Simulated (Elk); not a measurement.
## KF (Carobbiite) under changes of volume

One of the cells (19.455 Å³/atom); the others are scaled copies at fixed shape and fractional positions:

```xyz
2
Lattice="0.0000 2.6895 2.6895 2.6895 0.0000 2.6895 2.6895 2.6895 0.0000" Properties=species:S:1:pos:R:3 pbc="T T T"
K     0.0000    0.0000    0.0000
F     2.6895    2.6895    2.6895
```

| Property | Result |
| --- | --- |
| Program | Elk 11.2.3 (patched build) |
| Functional | PBEsol |
| Potentials or basis | APW+lo converged |
| rgkmax | 10 |
| k mesh | 9 × 9 × 9 |
| Occupations | fermi-dirac, width 0.05 eV |
| Spin | no spin polarisation |

| volume (Å³/atom) | energy over the lowest point (meV/atom) | gap on the mesh (eV) |
| --- | --- | --- |
| 17.929 | 3.39 | 6.36 |
| 18.311 | ? | ? |
| 18.692 | 0.00 | 6.14 |
| 19.455 | 3.06 | 5.95 |
| 19.837 | 6.56 | 5.85 |
| 20.218 | 11.18 | 5.76 |

What does the run at 18.311 Å³/atom give?

Energy over the lowest point 0.79 meV/atom; gap on the mesh 6.25 eV.

Worked out: A Birch-Murnaghan fit of order 3 (a polynomial in V^(-2/3)) to the other rows has its minimum at 18.68 Å³/atom with B0 = V·E''(V) = 33 GPa and B' = 4.9. It gives 0.79 meV/atom at 18.311 Å³/atom, against the run's 0.79. A straight line through the other rows of the gap, of slope -4.98 eV per unit of ln V (its deformation potential), gives 6.25 eV, against the run's 6.25.

Energies are extrapolated to zero smearing.

Caveats: an odd mesh through Γ misses points on the zone boundary, where band edges often lie.

Timing: 6 timed runs behind this (PBEsol equation of state; inputs of 2 atoms) needed 23 to 27 s of wall time each (median 26 s), on 4 threads of Arm Neoverse V2. Launch command: `OMP_NUM_THREADS=4 elk`. The hosts were shared with other jobs, which can slow a run.
